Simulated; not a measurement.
Is this Bi₂Te₂S structure a true minimum?

It was relaxed at this level from a cell as deposited in COD.

Computed with DFT PBE, scalar-relativistic, plane waves, PAW. Cutoff 420 eV; k points 12×12×12 on the computed 5-atom cell (Γ-centred); Gaussian smearing, width 0.02 eV; no spin polarisation.

The cell below (5 atoms, space group R-3m (No. 166)) is relaxed within its symmetry.

```yaml
crystal:
  lattice:
    - [2.14848, 1.24042, 10.62127]
    - [-2.14848, 1.24042, 10.62127]
    - [0.00000, -2.48085, 10.62127]
  atoms:
    - { symbol: Bi, position: [0.61177, 0.61177, 0.61177] }
    - { symbol: Bi, position: [0.38823, 0.38823, 0.38823] }
    - { symbol: Te, position: [0.22239, 0.22239, 0.22239] }
    - { symbol: Te, position: [0.77761, 0.77761, 0.77761] }
    - { symbol: S, position: [0.00000, 0.00000, 0.00000] }
```

For the test a repeat of it with 10 atoms (edges 4.30, 7.44, 10.91 Å) was strained at random (σ = 1.5 % a component), the atoms were moved at random (σ = 0.10 Å), and all was relaxed again on a coarse 4×2×4 mesh (in the run’s order of axes) with 0.10 eV smearing, with no symmetry imposed.

Weakly bound directions are ill-defined at this level, which has no dispersion term. Spin–orbit coupling, which can matter for Bi and Te, is left out.

Problem. What happens?

Solution. It returns, within 1 meV/atom of the unmoved cell on that mesh and with the same symmetry when read at 0.1 Å (P-1 at 0.01 Å, so small strains and shifts remain). So it is stable against the distortions that fit this cell and that this random move excites. Modes that don't fit the cell aren't tested.

Wall-clock times, where recorded: PBE single point (10 atoms), 7.8 s; PBE cell relaxation (2 runs, 5 to 10 atoms), 1.8 to 3.4 min each. They ran on one thread of AMD EPYC 9R45 (Zen 5). Launch command: `dft run input.yaml --threads 1 --pin off --max-ram 2560MiB --backend cpu --events-out ev --progress --plain --runs-dir out`. This isn't a like-for-like benchmark. The hosts were shared, so the times are rough. The program was a development build.
